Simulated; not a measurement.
Computed with an electronic-structure code, DFT LDA, scalar-relativistic, plane waves, PAW.

Settings: cutoff 420 eV, Γ-centred mesh 6×6×8 on the computed 6-atom cell, Gaussian smearing of 0.02 eV; no spin polarisation.

```yaml
crystal:
  lattice:
    - [4.32588, 0.00000, 0.00000]
    - [0.00000, 5.79535, 0.00000]
    - [0.00000, 0.00000, 3.82540]
  atoms:
    - { symbol: Ca, position: [0.00000, 0.00000, 0.00000] }
    - { symbol: Ca, position: [0.50000, 0.50000, 0.50000] }
    - { symbol: C, position: [0.88666, 0.56447, 0.00000] }
    - { symbol: C, position: [0.61334, 0.06447, 0.50000] }
    - { symbol: C, position: [0.38666, 0.93553, 0.50000] }
    - { symbol: C, position: [0.11334, 0.43553, 0.00000] }
```

Question: Is this geometry at equilibrium? Which atom feels the largest force?

Answer: It isn't. Atom 3 (C) feels (-1.01, 0.74, 0.00) eV/Å, 1.248 eV/Å in size, and symmetry-related atoms feel the same size.

Question: Give all forces and the stress.

Answer:
```
atom Fx Fy Fz
 Ca1   0.000   0.000  0.000
 Ca2   0.000   0.000  0.000
  C3  -1.008   0.736  0.000
  C4   1.008   0.736  0.000
  C5  -1.008  -0.736  0.000
  C6   1.008  -0.736  0.000
```
Stress (GPa, compression positive):
```
 1.11  0.00  0.00
 0.00 -0.08  0.00
 0.00  0.00 -2.21
```

Timing: the LDA single point behind this (6 atoms in its input) needed 18 s (wall time) on one thread (processor not recorded). The program was a development build.
